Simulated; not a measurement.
CF3 on the (001) surface of MoS2, space group R3m (No. 160) (top face towards +c; held atoms: 1, 2, 3, 4), one molecule per 34.4 Å². Starting structure (open bond down, lowest atom C over a top S site; the molecule's atoms stand last):

```yaml
crystal:
  lattice:
    - [6.30590, 0.00000, 0.00000]
    - [-3.15295, 5.46107, 0.00000]
    - [0.00000, 0.00000, 21.58212]
  atoms:
    - { symbol: S, position: [0.66667, 0.33333, 0.37068] }
    - { symbol: S, position: [0.66667, 0.83333, 0.37068] }
    - { symbol: S, position: [0.16667, 0.33333, 0.37068] }
    - { symbol: S, position: [0.16667, 0.83333, 0.37068] }
    - { symbol: Mo, position: [0.33333, 0.16667, 0.44333] }
    - { symbol: Mo, position: [0.33333, 0.66667, 0.44333] }
    - { symbol: Mo, position: [0.83333, 0.16667, 0.44333] }
    - { symbol: Mo, position: [0.83333, 0.66667, 0.44333] }
    - { symbol: S, position: [0.66667, 0.33333, 0.51598] }
    - { symbol: S, position: [0.66667, 0.83333, 0.51598] }
    - { symbol: S, position: [0.16667, 0.33333, 0.51598] }
    - { symbol: S, position: [0.16667, 0.83333, 0.51598] }
    - { symbol: C, position: [0.16667, 0.83333, 0.61189] }
    - { symbol: F, position: [0.22543, 0.67116, 0.63297] }
    - { symbol: F, position: [0.32884, 0.05426, 0.63297] }
    - { symbol: F, position: [0.94574, 0.77457, 0.63297] }
```

The calculation used DFT PBE+D3(BJ), scalar-relativistic, plane waves, PAW. Plane waves to 420 eV, a k mesh through Γ of 3×3×1 on the computed 16-atom cell and Gaussian smearing (0.05 eV); collinear spin. The cell repeats along c with a dipole correction in the vacuum.

E_ads is per molecule, from the clean relaxed slab and the free relaxed molecule; negative means bound; no zero-point or thermal terms, forces under 0.04 eV/Å, and the free molecule is spin-polarised where open-shell. Heights count from the highest slab atom.

(1) How strongly does it adsorb?

(2) Does the molecule survive, and how close does it come to the surface?

(3) How does the dipole along +c change?

Each end is the local minimum that its start leads to.

Results:

(1) -0.18 eV.

(2) It stays whole. Its lowest atom lies 3.01 Å over the highest slab atom; shortest contacts C–S 3.02 Å.

(3) The dipole changes by -0.058 e·Å a cell.

Wall times, where recorded: PBE+D3(BJ) single point (3 runs, 4 to 16 atoms), 10 to 37 s each on 4 threads; PBE+D3(BJ) cell relaxation (3 atoms), 31 s on one thread; PBE+D3(BJ) relaxation (4 runs, 4 to 16 atoms), 11 s to 5.6 min each on 1 to 4 threads. They ran on various Arm Neoverse and Intel Xeon processors (where recorded). Launch command of the longest: `dft run input.yaml --threads 4 --pin off --max-ram 10240MiB --backend cpu --events-out ev --progress --plain --runs-dir out`. The times give a sense of scale, and aren't a controlled comparison. Some hosts were shared, so the times are rough. The program was a development build.
